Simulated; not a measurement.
## NbW: the effect of functional

NbW:

```
CELL_PARAMETERS angstrom
1.63871 -2.30355 0.00000
1.63871 2.30355 0.00000
0.00000 0.00000 4.65901
ATOMIC_POSITIONS crystal
W 0.50000 0.50000 0.50000
Nb 0.00000 0.00000 0.00000
```

The cell comes from a database or a generator and needn't be the stable form of this composition.

The cell isn't the ideal one: volume scaled by 1.04.

Alike in all runs:

- Program: an electronic-structure code
- Task: single point
- Potentials or basis: all-electron LAPW, scalar-relativistic
- Basis error allowed: 0.001 eV/atom
- k mesh: 10 × 10 × 6
- Occupations: fermi-dirac, width 0.05 eV
- Spin: no spin polarisation

Question: One run gave: pressure -14.7 GPa. Which functional did it use?
A. LDA
B. r2SCAN
C. PBEsol

Answer: C.

| functional | cutoff | pressure (GPa) |
| --- | --- | --- |
| LDA | 264 eV (chosen from the basis error) | -19.1 |
| PBEsol | 263 eV (chosen from the basis error) | -14.7 |
| r2SCAN | 263 eV (chosen from the basis error) | -10.5 |

Run times: 3 timed runs behind this (inputs of 2 atoms) needed 40 s to 2 min of wall time each, on one thread of AMD EPYC 7R43 (Zen 3) or Intel Xeon at 2.5 GHz (Skylake/Cascade Lake). The hosts were shared, so the times are rough. The program was a development build.
